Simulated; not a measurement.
# Calculated gradients around a point defect for SnCl2 with fluorine replacing Cl

Defect: fluorine replacing Cl, neutral cell, 24 atoms; a supercell of SnCl2 (space group Pnma) built from a Materials Project structure (computed, not necessarily an observed phase), with all atoms left at the host's positions.

Space group Cm (No. 8); a = 16.1273, b = 8.5791, c = 12.5546 Å, β = 129.96°.

```csv
site,Wyckoff,site symmetry,x,y,z
Sn1,4b,1,0.2696,0.2500,0.5626
Sn3,2a,m,0.4804,0.5000,0.4374
Sn4,2a,m,0.4804,0.0000,0.4374
Sn5,2a,m,0.5430,0.0000,0.0626
Sn6,2a,m,0.0430,0.0000,0.0626
Sn7,4b,1,0.7070,0.2500,0.9374
F,2a,m,0.0403,0.0000,0.8527
Cl10,2a,m,0.5403,0.0000,0.8527
Cl11,2a,m,0.3420,0.5000,0.0785
Cl12,2a,m,0.3420,0.0000,0.0785
Cl13,2a,m,0.1876,0.0000,0.6473
Cl14,2a,m,0.6876,0.0000,0.6473
Cl15,4b,1,0.2097,0.2500,0.1473
Cl17,4b,1,0.4080,0.2500,0.9215
Cl19,4b,1,0.4865,0.2500,0.5785
Cl21,2a,m,0.2635,0.5000,0.4215
Cl22,2a,m,0.2635,0.0000,0.4215
Cl23,4b,1,0.0624,0.2500,0.3527
```

One atom of each set is listed; the run and its k-mesh use a cell of 24 atoms with edges of 10.54, 12.55, 9.13 Å.

All values are calculated (DFT, PBE, plane waves and PAW, scalar-relativistic, 420 eV cutoff, Γ-centred 3×3×3 k-points, Fermi–Dirac smearing 0.01 eV), not measured.

V_zz is the principal component of the electric field gradient with the largest magnitude, η = (V_xx − V_yy)/V_zz and C_Q = eQV_zz/h.

Moments used: Q(35Cl) = -81.12 mb. A dash for C_Q marks nuclei without such a moment.

The last gradient column comes from a run on the pure host: its own cell of 12 atoms at the same lattice, PBE, 4×7×3 k-points, atoms as given. Small differences can come from the two k-meshes.

Question: List the sites by distance from the defect with their parameters.

Answer: The run is not spin-polarised.

```tsv
site	atoms alike	distance (Å)	to the next image (Å)	V_zz (10²¹ V/m²)	η	C_Q (MHz)	V_zz (η) in the pure host
F	1	0.00	8.58	5.50	0.12	–	Cl 7.35 (0.09)
Sn6	1	2.61	7.98	6.02	0.39	–	-8.86 (0.67)
Sn7	2	3.05	6.48	-9.83	0.74	–	-8.86 (0.67)
Cl17	2	3.50	5.82	-7.98	0.57	15.7	-8.24 (0.54)
Cl15	2	3.57	7.04	7.22	0.13	-14.2	7.35 (0.09)
Cl19	2	3.66	7.08	-8.25	0.55	16.2	-8.24 (0.54)
Sn4	1	6.11	6.33	-8.83	0.69	–	-8.86 (0.67)
Cl23	2	6.42	6.42	7.18	0.10	-14.1	7.35 (0.09)
```

The nearest sites are listed, then the nearest (where missing) and the farthest of each element: 8 of 18 sites, with |V_zz| up to 9.00 on the others.

Against the pure host, among the host's own atoms, the gradient tensor moves most on Sn6 at 2.61 Å, by 11.16 along its most changed direction (V_zz from -8.86 to 6.02, now along another axis); on Cl23, the farthest listed (6.42 Å), it moves by 0.18. On Sn6 the largest value lies along another axis than in the host, so the two V_zz can't be compared directly.

The impurity has 3 Sn at 2.61–3.05 Å.

The defect repeats with the cell of 24 atoms, so it feels its images. Sn4 and Cl23 lie about as near to a second image as to the first, so V_zz and η there (zeros too) aren't those beside a lone defect. Without spin–orbit coupling (the program notes it for Sn) the gradients can shift by some per cent, and by up to a factor of two, as the program warns. The neighbours have not yet relaxed around the defect (largest force 1.4 eV/Å), and relaxing can change the values around it severalfold.

Of two timed runs behind this (inputs of 12 to 24 atoms), the shorter took 34 s of wall time and the longer 5 min, on one thread of Arm Neoverse N1 or Arm Neoverse V2. Launch command: `dft run input.yaml --threads 1 --pin off --max-ram 3072MiB --backend cpu --events-out ev --progress --plain --runs-dir out`. The machines were shared, so the times are rough. The program was a development build.
